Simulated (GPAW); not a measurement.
A run of GPAW 26.7.0:

File run.py:

```python
from ase import Atoms
from ase.dft.bandgap import bandgap
from ase.io import write
from ase.units import GPa
from gpaw import GPAW, PW

atoms = Atoms(['Nb', 'C'],
              cell=[[0.0, 2.23455, 2.23455],
                    [2.23455, 0.0, 2.23455],
                    [2.23455, 2.23455, 0.0]],
              scaled_positions=[[-0.004261, 0.000331, 0.00776],
                                [0.509175, 0.516459, 0.48787]],
              pbc=True)

calc = GPAW(mode=PW(800),
            xc='PBE',
            kpts={'size': (10, 10, 10), 'gamma': True},
            occupations={'name': 'fermi-dirac', 'width': 0.05},
            nbands=19,
            convergence={'density': 1e-05, 'energy': 1e-05},
            maxiter=150,
            txt='gpaw.txt')
atoms.calc = calc
energy = atoms.get_potential_energy()
forces = atoms.get_forces()
stress = atoms.get_stress()
calc.write('gs.gpw')
write('result.traj', atoms)
print(f'Energy: {energy:.6f} eV')
print('Forces (eV/A):')
print(forces.round(4))
print('Stress (GPa):', (stress / GPa).round(3))
print('Fermi level:', round(calc.get_fermi_level(), 4), 'eV')
print(f'Gap: {bandgap(calc)[0]:.4f} eV, direct: {bandgap(calc, direct=True)[0]:.4f} eV')
```

Potentials or basis: GPAW PAW data sets (gpaw-data 1.2.1), pw.

Launch:

```console
$ OMP_NUM_THREADS=1 python run.py
```

Hardware: 1 thread of Intel(R) Xeon(R) Platinum 8259CL CPU @ 2.50GHz (Skylake/Cascade Lake), with other jobs on the host.

Problem. Estimate the wall time of this run.

Solution. It took 4.9 min on 1 thread of Intel(R) Xeon(R) Platinum 8259CL CPU @ 2.50GHz (Skylake/Cascade Lake) (shared host), peak memory 0.45 GiB. Counts: scf iterations 10, plane waves 1167, bands 19, k points 504.
